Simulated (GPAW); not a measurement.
# BaTiO3 (R3m) in GPAW: relaxation of cell and atoms with r2SCAN+D3(BJ)

Aim: the relaxation of cell and atoms of BaTiO3 with r2SCAN+D3(BJ).

Program: GPAW 26.7.0. These are calculated values, not measurements. Logs are shortened: lines on timing, memory, paths and dates and some standing lists are left out, and cuts for length are marked. The log counts tension as positive stress, the text compression.

## Step 1: Starting point

It takes space group R3m (No. 160, trigonal). The conventional cell has a = 5.655 Å, b = 5.655 Å, c = 6.955 Å, α = 90.00°, β = 90.00°, γ = 120.00°. Ba (site symmetry 3m) has 12 O at 2.79 to 2.89 Å as nearest neighbours. Around Ti (site symmetry 3m) lie 6 O at 1.87 to 2.14 Å. O (site symmetry m) has 2 Ti at 1.87 to 2.14 Å as nearest neighbours.

## Step 2: Relaxation of cell and atoms, r2SCAN+D3(BJ)

run.py reads:

```python
from ase import Atoms
from ase.calculators.mixing import SumCalculator
from ase.filters import FrechetCellFilter
from ase.io import write
from ase.optimize import BFGS
from dftd3.ase import DFTD3
from gpaw import GPAW, PW

atoms = Atoms(['Ba', 'Ti', 'O', 'O', 'O'],
              cell=[[2.8273666084, 1.6323808724, 2.3183934932],
                    [-2.8273666084, 1.6323808724, 2.3183934932],
                    [0.0, -3.2647617449, 2.3183934932]],
              scaled_positions=[[0.0, 0.0, 0.0],
                                [0.4845, 0.4845, 0.4845],
                                [0.5086, 0.0175, 0.5086],
                                [0.0175, 0.5086, 0.5086],
                                [0.5086, 0.5086, 0.0175]],
              pbc=True)

calc = GPAW(mode=PW(800),
            xc='MGGA_X_R2SCAN+MGGA_C_R2SCAN',
            kpts={'size': (4, 4, 4), 'gamma': True},
            occupations={'name': 'fermi-dirac', 'width': 0.05},
            nbands=36,
            convergence={'density': 1e-05, 'energy': 1e-05},
            maxiter=150,
            txt='gpaw.txt')
atoms.calc = SumCalculator([calc, DFTD3(method='r2scan', damping='d3bj')])
opt = BFGS(FrechetCellFilter(atoms), trajectory='relax.traj', logfile='-')
done = opt.run(fmax=0.02, steps=60)
calc.write('gs.gpw')
write('result.traj', atoms)
print('Converged:', done)
print('Cell:', atoms.cell.cellpar().round(4))
print('Volume:', round(atoms.get_volume(), 4))
print(atoms.get_scaled_positions().round(5))
```

Potentials or basis: GPAW PAW data sets (gpaw-data 1.2.1), pw.

On the command line:

```bash
$ OMP_NUM_THREADS=1 python run.py
```

gpaw.txt:

```text
__  _  _
 | _ |_)|_||  |
 |__||  | ||/\| - 26.7.0

Input parameters:
  mode=PW(ecut=800.0),
  convergence={'density': 1e-05, 'energy': 1e-05},
  kpts=MonkhorstPack(size=(4, 4, 4), gamma=True),
  maxiter=150,
  nbands=36,
  occupations=Occupations(name='fermi-dirac', width=0.05),
  xc=XC(name='MGGA_X_R2SCAN+MGGA_C_R2SCAN')

Diagonalizing LCAO Hamiltonian
Converting LCAO to pw mode

           Ti
       O      O

           Ba

Atoms  # Å, Bohr magnetons
|   | symbol |         x |         y |        z |    initial magnetic moments |
|---|--------|-----------|-----------|----------|-----------------------------|
| 0 |     Ba |  0.000000 |  0.000000 | 0.000000 | ( 0.0000,  0.0000,  0.0000) |
| 1 |     Ti | -0.000000 | -0.000000 | 3.369785 | ( 0.0000,  0.0000,  0.0000) |
| 2 |      O |  1.388520 | -0.801662 | 2.398842 | ( 0.0000,  0.0000,  0.0000) |
| 3 |      O | -1.388520 | -0.801662 | 2.398842 | ( 0.0000,  0.0000,  0.0000) |
| 4 |      O |  0.000000 |  1.603324 | 2.398842 | ( 0.0000,  0.0000,  0.0000) |

Unit cell  # Å
| periodic |         x |         y |        z |  lengths |    angles |
|----------|-----------|-----------|----------|----------|-----------|
|      yes |  2.827367 |  1.632381 | 2.318393 | 4.004200 | 89.837000 |
|      yes | -2.827367 |  1.632381 | 2.318393 | 4.004200 | 89.837000 |
|      yes |  0.000000 | -3.264762 | 2.318393 | 4.004200 | 89.837000 |

Number of symmetries: 6
Symmetry operations  # r_c * U_cc + t_c -> r_c
|   | kind |            matrix            |
|---|------|------------------------------|
| 0 |  E   |  1, 0, 0,  0, 1, 0,  0, 0, 1 |
| 1 |  σ   |  1, 0, 0,  0, 0, 1,  0, 1, 0 |
| 2 |  σ   |  0, 1, 0,  1, 0, 0,  0, 0, 1 |
| 3 |  C3  |  0, 1, 0,  0, 0, 1,  1, 0, 0 |
| 4 |  C3  |  0, 0, 1,  1, 0, 0,  0, 1, 0 |
| 5 |  σ   |  0, 0, 1,  0, 1, 0,  1, 0, 0 |

BZ-sampling:
  Number of BZ points: 64
  Number of IBZ points: 13

  Monkhorst-Pack size: [4, 4, 4]
  Monkhorst-Pack shift: [0.125, 0.125, 0.125]

K-points  # in reciprocal-cell coordinates
|     |                                coordinates |     weight |
|-----|--------------------------------------------|------------|
|   0 | (  0.00000000,   0.00000000,   0.00000000) | 0.01562500 |
|   1 | (  0.25000000,   0.00000000,  -0.25000000) | 0.09375000 |
|   2 | (  0.25000000,   0.00000000,   0.00000000) | 0.09375000 |
|   3 | (  0.25000000,   0.25000000,  -0.25000000) | 0.09375000 |
|   4 | (  0.25000000,   0.25000000,   0.00000000) | 0.09375000 |
|   5 | (  0.25000000,   0.25000000,   0.25000000) | 0.03125000 |
|   6 | (  0.50000000,   0.00000000,   0.00000000) | 0.04687500 |
|   7 | (  0.50000000,   0.25000000,  -0.25000000) | 0.09375000 |
|   8 | (  0.50000000,   0.25000000,   0.00000000) | 0.18750000 |
|   9 | (  0.50000000,   0.25000000,   0.25000000) | 0.09375000 |
| ... |                                            |            |
|  12 | (  0.50000000,   0.50000000,   0.50000000) | 0.01562500 |

Plane wave coefficients: 3328
Cutoff: 800.0 eV

Spin-components: 1 (collinear spins)
Bands:           36
Projectors:      27
Spin-degeneracy: 2
Datatype:        complex128

Parallelization:
  kpt:    1
  domain: 1
  band:   1

Density:
  Valence electrons: 40.0
  Components: 1
  Grid points: [27 27 27]
  Charge: 0.0  # |e|

Potential:
  Grid points: [27 27 27]

species:
  Ba:
    name:    Barium
    Z:       56.0
    valence: 10
    core:    46
    charge:  0.0  # [|e|]
    compensation charges:
      type: gauss
      rc: 0.37  # [Å]
      lmax: 2
    cutoffs:
      filter: 2.06  # [Å]
      core: 2.33  # [Å]
    projectors
    | kind |    occ | energy [eV] | rcut [Å] |
    |------|--------|-------------|----------|
    |   5s |  2.000 |     -33.644 |    1.164 |
    |   6s |  2.000 |      -3.229 |    1.164 |
    |   5p |  6.000 |     -18.744 |    1.164 |
    |    p |        |       0.000 |    1.164 |
    |    d |        |       0.000 |    1.164 |
    |    d |        |      27.211 |    1.164 |

    Using partial waves for Ba as LCAO basis

  Ti:
    name:    Titanium
    Z:       22.0
    valence: 12
    core:    10
    charge:  0.0  # [|e|]
    compensation charges:
      type: gauss
      rc: 0.38  # [Å]
      lmax: 2
    cutoffs:
      filter: 2.23  # [Å]
      core: 1.02  # [Å]
    projectors
    | kind |    occ | energy [eV] | rcut [Å] |
    |------|--------|-------------|----------|
    |   3s |  2.000 |     -62.623 |    1.270 |
    |   4s |  2.000 |      -4.466 |    1.270 |
    |   3p |  6.000 |     -38.862 |    1.058 |
    |   4p |  0.000 |      -1.466 |    1.058 |
    |   3d |  2.000 |      -4.258 |    1.058 |
    |    d |        |      22.953 |    1.058 |

    Using partial waves for Ti as LCAO basis

  O:
    name:    Oxygen
    Z:       8.0
    valence: 6
    core:    2
    charge:  0.0  # [|e|]
    compensation charges:
      type: gauss
      rc: 0.21  # [Å]
      lmax: 2
    cutoffs:
      filter: 1.17  # [Å]
      core: 0.83  # [Å]
    projectors
    | kind |    occ | energy [eV] | rcut [Å] |
    |------|--------|-------------|----------|
    |   2s |  2.000 |     -23.961 |    0.688 |
    |   2p |  4.000 |      -9.029 |    0.598 |
    |    s |        |       3.251 |    0.688 |
    |    p |        |      18.182 |    0.598 |
    |    d |        |       0.000 |    0.619 |

    Using partial waves for O as LCAO basis

Reference energy: -250624.413696  # eV

eigensolver:
  PPCG
  Converge bands: occupied
  niter=2

density mixing:
  MSR1-Mixer
  Pratt-step length: 0.05
  Maximum mixing coefficient: 0.75
  Old densities: 10
  SVD Regularization: 0.005
  Good broyden scale: 1.0
  Trust region scale: 1.0
  Backstep threshold: 4.0
  History deletion threshold: 6.0
  Fourier metric: weight=20.0, sigma=0.015
[... 1904 lines left out ...]
density mixing:
  MSR1-Mixer
  Pratt-step length: 0.05
  Maximum mixing coefficient: 0.75
  Old densities: 10
  SVD Regularization: 0.005
  Good broyden scale: 1.0
  Trust region scale: 1.0
  Backstep threshold: 4.0
  History deletion threshold: 6.0
  Fourier metric: weight=20.0, sigma=0.015

occupation numbers:
  Fermi-Dirac:
    width: 0.0500  # eV

poisson solver:
  ecut: 6400.0  # eV

xc functional:
  name: MGGA_X_R2SCAN+MGGA_C_R2SCAN with 2 nearest neighbor stencil

convergence criteria:
- Maximum integral of absolute [dens]ity change: 1e-05 electrons / valence electron
- Maximum [total energy] change in last 3 cyles: 1e-05 eV / valence electron
- Maximum integral of absolute [eigenst]ate change: 4e-08 eV^2 / valence electron
maximum number of iterations: 150

SCF iterations
|iter     | |      energy | eigst |  dens |
|---------|-|-------------|-------|-------|
|iter:   1| |  -82.245331 | -0.98 |       |
|iter:   2| |  -64.040211 | -1.51 | -1.78 |
|iter:   3| |  -64.040841 | -3.76 | -2.63 |
|iter:   4| |  -64.039666 | -4.48 | -2.65 |
|iter:   5| |  -64.039659 | -5.95 | -3.15 |
|iter:   6| |  -64.039665c| -5.37 | -3.15 |
|iter:   7| |  -64.039672c| -6.83 | -3.47 |
|iter:   8| |  -64.039688c| -6.83 | -3.64 |
|iter:   9| |  -64.039688c| -8.32c| -3.84 |
|iter:  10| |  -64.039687c| -8.18c| -3.90 |
|iter:  11| |  -64.039687c| -8.10c| -3.97 |
|iter:  12| |  -64.039685c| -6.95 | -4.01 |
|iter:  13| |  -64.039685c| -8.04c| -4.59 |
|iter:  14| |  -64.039685c| -8.20c| -5.12c|

Converged in 14 steps
Energy contributions relative to reference atoms: (reference = -250624.413696)

Energy contributions:
  Kinetic:          30.225684
  Coulomb:         -31.564127
  Zero:             -0.096343
  External:          0.000000
  Xc:              -62.604898
  Entropy:          -0.000000
  Spinorbit:         0.000000
  ----------------------------
  Free energy:     -64.039685
  Extrapolated:    -64.039685

dipole moment: (-0.000000, 0.000000, 24.791153)  # |e|*Ang

Fermi level: 8.192
Eigenvalues  # (at kpt = [0.000, 0.000, 0.000])
| band index |      eig [eV] | occ [0-2] |
|------------|---------------|-----------|
|          0 |       -51.361 |     2.000 |
|        ... |               |           |
|         12 |         4.899 |     2.000 |
|         13 |         4.904 |     2.000 |
|         14 |         5.832 |     2.000 |
|         15 |         5.832 |     2.000 |
|         16 |         6.081 |     2.000 |
|         17 |         6.634 |     2.000 |
[... 8 lines left out ...]
|         26 |        12.815 |     0.000 |
|         27 |        15.391 |     0.000 |
|        ... |               |           |
|         35 |        27.430 |     0.000 |

Gap: 2.797 eV
Transition (v -> c):
  (s=0, k=12, n=19, [0.50, 0.50, 0.50]) -> (s=0, k=0, n=20, [0.00, 0.00, 0.00])
Direct/indirect transitions are different
Direct gap: 3.217 eV
Transition at: (s=0, k=0, n=19, [0.00, 0.00, 0.00])

Stress tensor  # eV/Ang^3
|         x |         y |         z |
|-----------|-----------|-----------|
| -0.010068 |  0.000000 |  0.000000 |
|  0.000000 | -0.010068 | -0.000000 |
| -0.000000 | -0.000000 | -0.010732 |

Forces  # eV/Ang
|        x |        y |        z |
|----------|----------|----------|
|  0.00000 | -0.00000 |  0.01059 |  # Ba   0
|  0.00000 |  0.00000 | -0.01162 |  # Ti   1
|  0.01020 | -0.00589 |  0.00168 |  # O    2
| -0.01020 | -0.00589 |  0.00168 |  # O    3
|  0.00000 |  0.01178 |  0.00168 |  # O    4

# Writing to gs.gpw (mode='')
```

It took 16 min on 1 thread of Arm Neoverse V1, shared host; peak memory 1.4 GiB.

What came out:

```
Free energy                            : -64.6653 eV
Relaxed volume                         : 12.98 Å³/atom
Relaxed cell                           : a = 4.018 Å, b = 4.018 Å, c = 4.018 Å, α = 89.84°, β = 89.84°, γ = 89.84°
Space group after relaxing (to 0.05 Å) : R3m (No. 160)
Energy gained by relaxing              : 1.2 meV/atom
Ionic steps                            : 8
Pressure after relaxing                : 0.1 GPa
Largest force after relaxing           : 0.012 eV/Å
Band gap on the k mesh                 : 2.80 eV, indirect (least direct gap 3.22 eV)
Dispersion energy per atom             : -0.125 eV
```

Forces on the atoms (eV/Å):
```
Ba   0.000  0.000  0.011
Ti   0.000  0.000 -0.012
O    0.010 -0.006  0.002
O   -0.010 -0.006  0.002
O    0.000  0.012  0.002
```

The path:
```
step  energy change (eV)  largest force (eV/Å)  pressure (GPa)  volume (Å³)
   1              0.0000                0.1286            1.80        64.20
   2             -0.0017                0.1097            1.46        64.28
   3             -0.0044                0.0444            0.35        64.57
   4             -0.0047                0.0483            0.24        64.61
   5             -0.0056                0.0628           -0.08        64.81
   6             -0.0060                0.0452           -0.07        64.88
   7             -0.0060                0.0223            0.02        64.89
   8             -0.0061                0.0120            0.05        64.88
```

Final structure:
```
Ba Ti O
1.0
     2.83734    1.63814    2.32653
    -2.83734    1.63814    2.32653
     0.00000   -3.27628    2.32653
Ba Ti O
1 1 3
Direct
  0.99736 0.99736 0.99736
  0.48445 0.48445 0.48445
  0.50966 0.01821 0.50966
  0.01821 0.50966 0.50966
  0.50966 0.50966 0.01821
```

Caveat: the k mesh is coarse; the real-space grid changes only in steps as the cell moves; the PAW data sets were made with another functional, which shifts forces and pressure a little; spin-orbit coupling is left out, which moves the levels of the heavy elements.
